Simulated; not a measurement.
# ZrS2: response to strain

ZrS2 is deformed so: equal xy, yz and zx engineering shear strains of -3 %. What stress and forces result, by LAPW, PAW and all-electron datasets made for the crystal?

Method: DFT PBEsol, scalar-relativistic.

## 1. The structure to begin with

Symmetry: P-3m1, No. 164, trigonal system. Conventional cell: a = 3.630 Å, b = 3.630 Å, c = 5.850 Å, α = 90.00°, β = 90.00°, γ = 120.00°. Zr (site symmetry -3m) has 6 S at 2.55 Å as nearest neighbours. S (site symmetry 3m) has 3 Zr at 2.55 Å as nearest neighbours.

As a file:

```xyz
3
Lattice="3.6300 0.0000 0.0000 -1.8150 3.1437 0.0000 0.0000 0.0000 5.8500" Properties=species:S:1:pos:R:3 pbc="T T T"
Zr    0.0000    0.0000    0.0000
S     0.0000    2.0958    1.4578
S     1.8150    1.0479    4.3922
```

Atoms are numbered in the order of the input: Zr1, S2, S3.

## 2. After the deformation

Space group P-3m1 before, P-1 after.

## 3. All-electron LAPW

Contents of input.yaml:

```yaml
crystal:
  lattice:
    - [3.6299990406, -0.0544499856, -0.0544499856]
    - [-1.8621545911, 3.1708963776, -0.019930078]
    - [-0.08775, -0.08775, 5.85]
  atoms:
    - { symbol: Zr, position: [0.0, 0.0, 0.0] }
    - { symbol: S, position: [0.3333333333, 0.6666666667, 0.2492] }
    - { symbol: S, position: [0.6666666667, 0.3333333333, 0.7508] }
kpoints:
  mp_grid: { grid: [10, 10, 5] }
  band_path:
    path:
      - [0.0, 0.0, 0.0]
      - [0.0, 0.0, 0.5]
      - [-0.5, 0.5, 0.0]
      - [0.0, 0.0, 0.0]
      - [0.0, -0.5, 0.0]
      - [-0.5, 0.0, 0.5]
      - [0.0, 0.0, 0.0]
      - [-0.5, 0.0, 0.0]
      - [0.0, -0.5, 0.5]
    npoints: 5
scf:
  occupations: { method: fermi_dirac, width: 0.01 }
hamiltonian:
  xc: pbesol
  pseudopotentials: { kind: all_electron, lapw: { basis_error: 0.001 } }
output:
  forces: true
  stress: true
  eigenvalues: true
```

Started as:

```sh
$ dft run input.yaml --threads 1 --pin off --max-ram 6144MiB --backend cpu --events-out ev --progress --plain --runs-dir out
```

Log, cut to the lines that bear on the results:

```text
LAPW: plane waves up to 7.713 Å⁻¹, error target 1.0e-3 eV per atom; small_component_spin mean_spin; S in spheres of 1.143 Å, 14 of its electrons in bands, Dirac shells []; Zr in spheres of 1.375 Å, 28 of its electrons in bands, Dirac shells []
[...]
Pseudopotentials: kind: all_electron
Pseudopotential: Zr, LAPW, valence charge 28, Koelling and Harmon's equation, gaussian nucleus
Pseudopotential: S, LAPW, valence charge 14, Koelling and Harmon's equation, gaussian nucleus
Functional definition: PBEsol
[...]
Crystal: 3 atoms, lattice volume = 66.712 Å³
Basis set: ecut = 226.66175405327903 eV, 527 PW (Γ), FFT grids on a1+a2, −a1, a3, exchange–correlation at level 2
Bands: 34, of which v1, the nominal top of the filled ones, is band 28 counted from 1 (27 counted from 0)
Symmetry: 2 space group operations
Space group: P-1 (ITA 2), of the structure as read, at distance tolerance 4.1e-5 Å
k-points: 252 of 500
[...]
SCF iter   1: F=—  HF=-119568.400791 eV  |F-HF|=—  |Δ(HF+E_count)|=         —  Δρ=4.44e-2  dr2=1.93e0  ethr=3.44e-3  ⟨swp⟩=2.0  Hψ=57441  notcnv=0
[...]
the basis was enlarged: its passes take 175.9 KiB over the memory plan, 1 of 1 planned eigensolver slots
[...]
SCF iter   9: F=-119567.663999 eV  HF=-119567.663999 eV  |F-HF|=2.53e-8  |Δ(HF+E_count)|=   2.52e-7  Δρ=4.16e-6  dr2=1.74e-8  ethr=5.17e-10  ⟨swp⟩=3.0  Hψ=26836  notcnv=0
[...]
NSCF: frozen V_eff on 41 k-points
SCF converged after 9 iterations
Free energy (F): -119567.663999 eV
[...]
E sigma→0 (E₀):  -119567.663999 eV
Fermi energy:    8.813374 eV
[...]
--- Forces (eV/Å), atoms counted from 1 ---
  atom   1  Zr     0.00000000     0.00000000     0.00000000
  atom   2  S      0.19106236     0.31730476    -0.05120775
  atom   3  S     -0.19106236    -0.31730476     0.05120775
[...]
--- Stress (GPa, compression-positive) ---
       -1.123144       1.065770       1.462190
        1.065770       0.647446       2.362845
        1.462190       2.362845      -0.196353
  P = ⅓ Tr σ = -0.2240 GPa (-2.240 kbar)
--- Band table (eV; the first three rows and the last of 252) ---
[...]
```

It took 58 s on 1 thread of Intel Xeon 6975P-C (Granite Rapids), shared host; peak memory 0.98 GiB.

Result: pressure -0.22 GPa; gap 0.57 eV, indirect from Γ to U; largest force 0.374 eV/Å.

## 4. PAW with frozen cores

Contents of input.yaml:

```yaml
crystal:
  lattice:
    - [3.6299990406, -0.0544499856, -0.0544499856]
    - [-1.8621545911, 3.1708963776, -0.019930078]
    - [-0.08775, -0.08775, 5.85]
  atoms:
    - { symbol: Zr, position: [0.0, 0.0, 0.0] }
    - { symbol: S, position: [0.3333333333, 0.6666666667, 0.2492] }
    - { symbol: S, position: [0.6666666667, 0.3333333333, 0.7508] }
kpoints:
  mp_grid: { grid: [10, 10, 5] }
scf:
  occupations: { method: fermi_dirac, width: 0.01 }
hamiltonian:
  xc: pbesol
  pseudopotentials: { kind: paw }
output:
  forces: true
  stress: true
  eigenvalues: true
  efg: { contact_densities: true }
  write_density: true
  write_potential: true
  elf: true
  volumetric_format: npy
```

Started as:

```sh
$ dft run input.yaml --threads 1 --pin off --max-ram 6144MiB --backend cpu --events-out ev --progress --plain --runs-dir out
```

Log:

```text
Zr: output.efg is read without spin–orbit coupling, which moves field gradients at and beside such atoms by some per cent and up to a factor of two; PAW files take it under magnetization.noncollinear and magnetization.spin_orbit
Engine: dft
Pseudopotentials: kind: paw
Pseudopotential: Zr, paw, valence charge 12, recommended cutoff 420 eV (normal)
Pseudopotential: S, paw, valence charge 6, recommended cutoff 420 eV (normal)
[... 1 set-up line as earlier in the session ...]
  exchange = pbesol_x
  correlation = pbesol_c
Crystal: 3 atoms, lattice volume = 66.712 Å³
Basis set: ecut = 420 eV, 1295 PW (Γ), exchange–correlation on 50×50×80 points (8 copies of the dense FFT grid, shifted against one another)
Bands: 16, of which v1, the nominal top of the filled ones, is band 12 counted from 1 (11 counted from 0)
[... 2 set-up lines as earlier in the session ...]
k-points: 252 of 500
Non-local potential: Zr, projectors of the file, l = 0: 3, l = 1: 2, l = 2: 2, l = 3: 2
Non-local potential: S, projectors of the file, l = 0: 2, l = 1: 2, l = 2: 2
PAW form: soft (Blöchl's): semilocal exchange-correlation on the pseudo side does not see the compensation charge
PAW frozen core: Zr, regenerated for the run's functional, and the local potential with it (the file was generated under x = pbe(κ = 0.804, μ = 0.2195149727645171), c = pbe(β = 0.06672455060314922))
PAW frozen core: S, regenerated for the run's functional, and the local potential with it (the file was generated under x = pbe(κ = 0.804, μ = 0.2195149727645171), c = pbe(β = 0.06672455060314922))
PAW one-centre angular grid: Zr, 590 points (default); XC on 64 Gauss nodes
PAW one-centre angular grid: S, 110 points (default); XC on 64 Gauss nodes
Initial density: superposition of atomic densities (neutral atoms: chi_scale 0, normalization atom), corrected by the library's trained network
Initial wavefunctions: pseudopotential atomic-orbital guess
Functional: x = pbesol(κ = 0.804, μ = 0.12345679012345678), c = pbesol(β = 0.046)
SCF iter   1: F=—  HF=-5903.132035 eV  |F-HF|=—  |Δ(HF+E_count)|=         —  Δρ=5.45e-3  dr2=4.26e-2  ethr=1.77e-3  ⟨swp⟩=6.2  Hψ=22630  notcnv=0
preconditioner: auto → Resta (q_TF=auto, 2.301 Å⁻¹)  ε∞=6.5  [insulator: Δε(μ)=0.529 eV  Ē_g=7.780 eV  σ=0.010 eV  W_gap=1.00  n_scr=20 (ndim 8)  ℏωp=18.2 eV  f_vac=0.013  D(μ)=0.00/eV (n_scr^D=0)  ε∞_Penn≈6.5]
SCF iter   2: F=—  HF=-5903.123762 eV  |F-HF|=—  |Δ(HF+E_count)|=   8.27e-3  Δρ=1.74e-3  dr2=1.99e-3  ethr=1.78e-4  ⟨swp⟩=2.0  Hψ=6940  notcnv=0
SCF iter   3: F=—  HF=-5903.123586 eV  |F-HF|=—  |Δ(HF+E_count)|=   1.75e-4  Δρ=8.74e-4  dr2=5.23e-4  ethr=8.31e-6  ⟨swp⟩=3.0  Hψ=6778  notcnv=0
SCF iter   4: F=—  HF=-5903.123594 eV  |F-HF|=—  |Δ(HF+E_count)|=   7.82e-6  Δρ=1.29e-4  dr2=1.11e-5  ethr=2.18e-6  ⟨swp⟩=2.3  Hψ=7035  notcnv=0
SCF iter   5: F=—  HF=-5903.123655 eV  |F-HF|=—  |Δ(HF+E_count)|=   6.10e-5  Δρ=2.98e-5  dr2=8.32e-7  ethr=4.63e-8  ⟨swp⟩=2.2  Hψ=5999  notcnv=0
SCF iter   6: F=-5903.123656 eV  HF=-5903.123656 eV  |F-HF|=3.44e-8  |Δ(HF+E_count)|=   1.16e-6  Δρ=6.78e-6  dr2=5.77e-8  ethr=4.17e-10  ⟨swp⟩=10.0  Hψ=29366  notcnv=0
SCF 1 converged in 6 iterations: F = -5903.123656 eV  dr2 = 5.77e-8
SCF converged after 6 iterations
Free energy (F): -5903.123656 eV
Harris-Foulkes:  -5903.123656 eV  (|F-HF|=3.44e-8)
Internal energy: -5903.123656 eV  (E = F + TS)
E sigma→0 (E₀):  -5903.123656 eV
Fermi energy:    7.686302 eV
--- Per-component energies (eV) ---
  E_band       = -160.191902
  E_kinetic    = 546.699021
  E_local      = -1279.673457  (includes V_loc(G=0)·N_el)
  E_nonlocal   = 136.719343
  E_hartree    = 446.370596
  E_xc         = -353.538986
  E_vxc        = -366.093453  (∫ρ·V_xc dr)
  E_paw        = -4067.736198  (= ΣΔE_a)
  E_vpaw       = -90.590383  (= ΣTr[D̂ρ^β])
  E_aug_tail   = 0.000025  (compensation charges beyond the density's cutoff)
  E_ewald      = -1332.253621
  E_core_change = 0.289619  (= ΣΔE_core)
  E_smearing   = -0.000000  (= −TS)
  E_closure    = 0.000000  (closes the sum)
  Σ components = -5903.123656   (vs F -5903.123656, Δ=0.00e0)
--- Forces (eV/Å), atoms counted from 1 ---
  atom   1  Zr     0.00000000     0.00000000     0.00000000
  atom   2  S      0.19108702     0.31726694    -0.05308778
  atom   3  S     -0.19108702    -0.31726694     0.05308778
  max |Σ_I F_I| component: 0.00e0 eV/Å
--- Stress (GPa, compression-positive) ---
       -1.145282       1.066267       1.462857
        1.066267       0.624435       2.363005
        1.462858       2.363006      -0.212913
  P = ⅓ Tr σ = -0.2446 GPa (-2.446 kbar)
--- PAW observables at the nuclei: V_zz in 10²¹ V/m², potentials from the cell's mean, atoms counted from 1 ---
  atom   1  Zr V_zz =    -3.517027   η = 0.4765   by run symmetry: allowed
            electrostatic potential = -5920.761316 V   contact ρ = 489714.901402 e/Å³
  atom   2  S  V_zz =    -1.283596   η = 0.6097   by run symmetry: allowed
            electrostatic potential = -1634.302012 V   contact ρ = 19701.351301 e/Å³
  atom   3  S  V_zz =    -1.283596   η = 0.6097   by run symmetry: allowed
            electrostatic potential = -1634.302012 V   contact ρ = 19701.351301 e/Å³
--- Band table (eV; the first three rows and the last of 252) ---
  k-point 0: bands = ["-41.5420", "-19.6575", "-19.4965", "-19.4832", "-5.5463", "-3.9711", "2.6486", "4.3337", "4.5921", "7.1342", "7.2086", "7.3850", "8.6348", "8.9515", "9.5068", "12.0599"]
  k-point 1: bands = ["-41.5420", "-19.6578", "-19.4965", "-19.4832", "-5.4631", "-4.1104", "2.9538", "4.3525", "4.6034", "6.6515", "7.0696", "7.2422", "8.6225", "8.9387", "9.7306", "12.1791"]
  k-point 2: bands = ["-41.5420", "-19.6582", "-19.4965", "-19.4832", "-5.2838", "-4.3758", "3.6580", "4.3846", "4.6223", "5.5779", "6.9657", "7.1640", "8.6008", "8.9158", "9.9079", "12.3861"]
  k-point 251: bands = ["-41.5213", "-19.7834", "-19.5940", "-19.5411", "-4.5648", "-3.9295", "2.6152", "3.9049", "4.7027", "4.9431", "6.3145", "6.4419", "8.0212", "10.5139", "10.9462", "12.5203"]
```

It took 11 s on 1 thread of Intel Xeon 6975P-C (Granite Rapids), shared host; peak memory 0.57 GiB.

Result: pressure -0.24 GPa; gap on the k mesh 0.61 eV; largest force 0.374 eV/Å; Vzz Zr1 -3.52 (η = 0.48), S2 -1.28 (η = 0.61) (10²¹ V/m²).

Density in a lattice plane of the grid's cell (edges 3.63 and 5.85 Å, at 0.000 of the third edge), which holds Zr.

Ten even steps from '0' (0.01 e/Å³) to '9' (3.93 e/Å³):
```
99731000001379
86310000000146
22100000000012
00000000000000
00000001000000
00000000000000
00000000000000
00000000000000
00000000000000
00000000000000
00000000000000
00000000000000
00000000000000
00000000000000
00000001000000
00000000000000
22100000000012
86410000000136
99731000001379
69841000001489
```
Columns run along the first of these edges and rows up along the second, over one cell in 14 and 20 even steps from the bottom left corner. Atoms in the plane (fractional): Zr at (0.00, 0.00).

ELF in the same plane.

Values, 12 rows by 8 columns:
```
0.72 0.78 0.27 0.26 0.45 0.25 0.31 0.79
0.34 0.18 0.24 0.66 0.74 0.65 0.22 0.21
0.04 0.13 0.54 0.77 0.80 0.76 0.49 0.10
0.05 0.15 0.50 0.73 0.77 0.71 0.43 0.11
0.02 0.05 0.19 0.37 0.40 0.30 0.13 0.03
0.01 0.01 0.02 0.04 0.05 0.04 0.02 0.01
0.02 0.03 0.13 0.30 0.40 0.37 0.19 0.05
0.05 0.11 0.43 0.71 0.77 0.73 0.50 0.15
0.04 0.10 0.49 0.76 0.80 0.77 0.54 0.13
0.34 0.21 0.22 0.65 0.74 0.66 0.24 0.18
0.72 0.79 0.31 0.25 0.45 0.26 0.27 0.78
0.00 0.69 0.48 0.10 0.20 0.10 0.48 0.69
```
Columns run along the first of these edges and rows up along the second, over one cell in 8 and 12 even steps from the bottom left corner. Atoms in the plane (fractional): Zr at (0.00, 0.00).

Both are smooth fields of the valence electrons: close to the nuclei they are not physical.

Outside the cores ELF peaks at 0.92 beside S, off the lines to its neighbours, 0.9 Å from S.

## 5. Datasets made for this crystal

input.yaml: that of step 4 with these lines changed.

```diff
@@ -15,3 +15,3 @@
   xc: pbesol
-  pseudopotentials: { kind: paw }
+  pseudopotentials: { kind: all_electron, datasets: crystal }
 output:
@@ -21,5 +21 @@
   efg: { contact_densities: true }
-  write_density: true
-  write_potential: true
-  elf: true
-  volumetric_format: npy
```

Started as:

```sh
$ dft run input.yaml --threads 1 --pin off --max-ram 6144MiB --backend cpu --events-out ev --progress --plain --runs-dir out
```

Log, cut to the lines that bear on the results:

```text
[...]
Zr: output.efg is read without spin–orbit coupling, which moves field gradients at and beside such atoms by some per cent and up to a factor of two; PAW files take it under magnetization.noncollinear and magnetization.spin_orbit
[...]
[... 1 set-up line as earlier in the session ...]
Pseudopotential: Zr, paw, valence charge 12, recommended cutoff 260 eV (normal), Koelling and Harmon's equation, gaussian nucleus
Pseudopotential: S, paw, valence charge 6, recommended cutoff 260 eV (normal), Koelling and Harmon's equation, gaussian nucleus
[... 1 set-up line as earlier in the session ...]
[...]
Crystal: 3 atoms, lattice volume = 66.712 Å³
Basis set: ecut = 260 eV, 631 PW (Γ), exchange–correlation on 40×40×64 points (8 copies of the dense FFT grid, shifted against one another)
Bands: 16, of which v1, the nominal top of the filled ones, is band 12 counted from 1 (11 counted from 0)
[... 1 set-up line as earlier in the session ...]
[...]
--- Stress (GPa, compression-positive) ---
       -1.123689       1.065828       1.462275
        1.065828       0.646520       2.362638
        1.462275       2.362638      -0.196031
  P = ⅓ Tr σ = -0.2244 GPa (-2.244 kbar)
--- PAW observables at the nuclei: V_zz in 10²¹ V/m², potentials from the cell's mean, atoms counted from 1 ---
  atom   1  Zr V_zz =    -3.529090   η = 0.4733   by run symmetry: allowed
            electrostatic potential = -5918.907394 V   contact ρ = 489777.198240 e/Å³
  atom   2  S  V_zz =    -1.279139   η = 0.6116   by run symmetry: allowed
            electrostatic potential = -1632.788088 V   contact ρ = 19719.287470 e/Å³
  atom   3  S  V_zz =    -1.279139   η = 0.6116   by run symmetry: allowed
            electrostatic potential = -1632.788088 V   contact ρ = 19719.287470 e/Å³
--- Band table (eV; the first three rows and the last of 252) ---
  k-point 0: bands = ["-40.4123", "-18.5289", "-18.3675", "-18.3544", "-4.4183", "-2.8437", "3.7756", "5.4615", "5.7199", "8.2609", "8.3353", "8.5115", "9.7630", "10.0798"]
[...]
```

Run time: 24 s. Hardware: 1 thread of Intel Xeon 6975P-C (Granite Rapids), shared host; peak memory 0.93 GiB.

Read from it: pressure -0.22 GPa; gap on the k mesh 0.61 eV; largest force 0.374 eV/Å; Vzz Zr1 -3.53 (η = 0.47), S2 -1.28 (η = 0.61) (10²¹ V/m²).

## 6. Side by side

Stress (GPa, compression positive):

| method | xx | yy | zz | yz | xz | xy |
| --- | --- | --- | --- | --- | --- | --- |
| LAPW | -1.12 | 0.65 | -0.20 | 2.36 | 1.46 | 1.07 |
| PAW | -1.15 | 0.62 | -0.21 | 2.36 | 1.46 | 1.07 |
| crystal datasets | -1.12 | 0.65 | -0.20 | 2.36 | 1.46 | 1.07 |

Forces (eV/Å):

| atom | LAPW x | LAPW y | LAPW z | PAW x | PAW y | PAW z | crystal datasets x | crystal datasets y | crystal datasets z |
| --- | --- | --- | --- | --- | --- | --- | --- | --- | --- |
| Zr1 | 0.000 | 0.000 | 0.000 | 0.000 | 0.000 | 0.000 | 0.000 | 0.000 | 0.000 |
| S2 | 0.191 | 0.317 | -0.051 | 0.191 | 0.317 | -0.053 | 0.191 | 0.317 | -0.051 |
| S3 | -0.191 | -0.317 | 0.051 | -0.191 | -0.317 | 0.053 | -0.191 | -0.317 | 0.051 |

```
          method  pressure (GPa)  gap on the k mesh (eV)  largest force (eV/Å)  Vzz Zr1 (10²¹ V/m²)  Vzz S2 (10²¹ V/m²)  SCF cycles, all passes
            LAPW           -0.22                    0.61                 0.374                    –                   –                       9
             PAW           -0.24                    0.61                 0.374                -3.52               -1.28                       6
crystal datasets           -0.22                    0.61                 0.374                -3.53               -1.28                       9
```

## 7. Summary of results

```
                                 quantity                                              value
                                 pressure  LAPW -0.22, PAW -0.24, crystal datasets -0.22 GPa
largest shear or deviatoric stress (LAPW)                                           2.36 GPa
```

**Reading.** The largest part of the stress beyond the pressure is 2.36 GPa in size, in the yz component; the atoms are carried along and not relaxed. No run of the undeformed cell stands beside it, so the pressure holds what the given cell had before the change. PAW: stress within 0.02 GPa of LAPW, forces within 2 meV/Å. Crystal datasets: stress within 0.01 GPa of LAPW, forces within 1 meV/Å.
